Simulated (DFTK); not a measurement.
# TiCo3 (Pm-3m) in DFTK: reference runs

How does TiCo3 come out in PBE? The cell is run as given.

All numbers are computed with DFTK 0.8.2; they aren't measurements. Logs are shortened: lines on timing, memory, paths and dates and some standing lists are left out, and cuts for length are marked.

## 1. Starting point

The structure is cubic, space group Pm-3m (No. 221). Conventional cell: a = 3.571 Å, b = 3.571 Å, c = 3.571 Å, α = 90.00°, β = 90.00°, γ = 90.00°. Co (site symmetry 4/mmm) is surrounded by 8 Co at 2.53 Å and 4 Ti at 2.53 Å. Ti (site symmetry m-3m) has 12 Co at 2.53 Å as nearest neighbours.

## 2. Single point, PBE, collinear spin, ferromagnetic start

Input file run.jl:

```julia
using DFTK
using PseudoPotentialData
using Unitful, UnitfulAtomic
using LinearAlgebra, Printf
include("save.jl")
disable_threading()

# lattice vectors are the columns
lattice = austrip(1u"Å") * [         3.571            0.0            0.0;
                      0.0          3.571            0.0;
                      0.0            0.0          3.571]
symbols   = [:Co, :Co, :Co, :Ti]
positions = [[0.5, 0.5, 0.0],
             [0.5, 0.0, 0.5],
             [0.0, 0.5, 0.5],
             [0.0, 0.0, 0.0]]
pseudopotentials = PseudoFamily("dojo.nc.sr.pbe.v0_4_1.standard.upf")
elements = Dict(s => ElementPsp(s, pseudopotentials) for s in unique(symbols))
atoms    = [elements[s] for s in symbols]
magnetic_moments = [2.0, 2.0, 2.0, 1.0]

build_model(lattice, positions; symmetries=true) =
    model_DFT(lattice, atoms, positions;
              functionals=PBE(),
              magnetic_moments,
              spin_polarization=:collinear,
              temperature=austrip(0.05u"eV"),
              smearing=Smearing.FermiDirac(),
              symmetries)
Ecut  = 48.0  # hartree
kgrid = [8, 8, 8]
tol   = 1e-6
to_GPa = ustrip(uconvert(u"GPa", 1u"hartree/bohr^3"))

model = build_model(lattice, positions)
basis = PlaneWaveBasis(model; Ecut, kgrid)
display(basis)
scfres = self_consistent_field(basis;
                               tol,
                               ρ=guess_density(basis, magnetic_moments),
                               nbandsalg=AdaptiveBands(model; n_bands_converge=43))
display(scfres.energies)
@printf "Fermi level: %.6f eV\n" ustrip(auconvert(u"eV", something(scfres.εF, NaN)))
forces = compute_forces_cart(scfres)
println("Forces (eV/Å)")
for (s, f) in zip(symbols, forces)
    @printf "%-3s %12.6f %12.6f %12.6f\n" s ustrip.(auconvert.(u"eV/Å", f))...
end
stress = compute_stresses_cart(scfres)
println("Stress (GPa)")
display(round.(stress * to_GPa; digits=4))
@printf "Total moment: %.4f μB\n" sum(spin_density(scfres.ρ)) * scfres.basis.dvol
println("Levels at the first k-point (eV): ", round.(ustrip.(auconvert.(u"eV", scfres.eigenvalues[1][1:scfres.n_bands_converge])); digits=4))
save_scf!(scfres; forces, stress)
```

Potentials or basis: dojo.nc.sr.pbe.v0_4_1.standard.upf (PBE).

Started as:

```
$ julia --threads=1 run.jl  # save.jl only writes the numbers to a file and isn't shown; printed stress counts tension as positive; times include loading and compiling
```

What it wrote:

```text
PlaneWaveBasis discretization:

    Ecut                 : 48.0 Ha
    fft_size             : (45, 45, 45), 91125 total points
    kgrid                : MonkhorstPack([8, 8, 8])
    num.   red. kpoints  : 512
    num. irred. kpoints  : 35

    Discretized Model(gga_x_pbe+gga_c_pbe, 3D):
        lattice (in Bohr)    : [6.74821   , 0         , 0         ]
                               [0         , 6.74821   , 0         ]
                               [0         , 0         , 6.74821   ]
        unit cell volume     : 307.3 Bohr³

        atoms                : Co₃Ti
        pseudopot. family    : PseudoFamily("dojo.nc.sr.pbe.v0_4_1.standard.upf")

        num. electrons       : 63
        spin polarization    : collinear
        temperature          : 0.0018375 Ha
        smearing             : DFTK.Smearing.FermiDirac()

        terms                : Kinetic()
                               AtomicLocal()
                               AtomicNonlocal()
                               Ewald(nothing)
                               PspCorrection()
                               Hartree()
                               Xc(gga_x_pbe, gga_c_pbe)
                               Entropy()
n     Energy            log10(ΔE)   log10(Δρ)   Magnet   |Magn|   Diag   Δtime
---   ---------------   ---------   ---------   ------   ------   ----   ------
  1   -518.4302227297                   -0.34    2.903    3.424    7.2    70.6s
  2   -518.4794646801       -1.31       -0.81    2.809    3.557    1.6    25.7s
  3   -518.5001667789       -1.68       -1.23    2.615    3.664    3.5    35.8s
  4   -518.5027784191       -2.58       -1.54    2.592    3.795    2.1    26.8s
  5   -518.5031157721       -3.47       -1.87    2.614    3.877    1.0    22.2s
  6   -518.5031906581       -4.13       -2.36    2.629    3.953    2.0    27.6s
  7   -518.5032037740       -4.88       -2.69    2.632    3.959    2.1    28.5s
[... 10 lines left out ...]
 18   -518.5032076991       -9.43       -5.53    2.634    3.966    2.2    29.0s
 19   -518.5032076999       -9.12       -6.11    2.634    3.966    3.5    46.1s
Energy breakdown (in Ha):
    Kinetic             226.7022785
    AtomicLocal         -399.5271366
    AtomicNonlocal      -55.7058881
    Ewald               -340.2091138
    PspCorrection       14.5392750
    Hartree             128.5921886
    Xc                  -92.8934391
    Entropy             -0.0013723

    total               -518.503207699866
Fermi level: 12.549087 eV
Forces (eV/Å)
Co      0.000000     0.000000    -0.000000
Co      0.000000     0.000000     0.000000
Co      0.000000     0.000000     0.000000
Ti     -0.000000     0.000000    -0.000000
Stress (GPa)
3×3 StaticArraysCore.SMatrix{3, 3, Float64, 9} with indices SOneTo(3)×SOneTo(3):
 -6.0478   0.0      0.0
  0.0     -6.0478   0.0
  0.0      0.0     -6.0478
Total moment: 2.6340 μB
Levels at the first k-point (eV): [-82.8655, -82.8205, -82.8204, -46.2868, -46.2867, -46.2867, -46.091, -46.091, -46.091, -46.0685, -46.0685, -46.0685, -43.7261, -20.0079, -20.0079, -20.0079, 4.3606, 7.823, 7.823, 8.0514, 8.6138, 8.6138, 8.6138, 10.7721, 10.7721, 10.7721, 11.6302, 11.6302, 12.1583, 12.4866, 12.4866, 12.4866, 14.7889, 14.7889, 15.7089, 15.7089, 15.7089, 15.9957, 15.9957, 15.9957, 23.7581, 23.9273, 23.9273]
```

Wall time 12 min (1 thread of Intel Xeon Platinum 8488C (Sapphire Rapids), shared host); peak memory 3.4 GiB.

What came out:

- Free energy: -14109.1911 eV
- Pressure: 6.0 GPa
- Band gap on the k mesh: none (metal or under the smearing width)
- Net moment: 2.63 μB per cell
- Absolute moment: 3.97 μB per cell
- Site moments: Co +1.04; Ti -0.50 μB
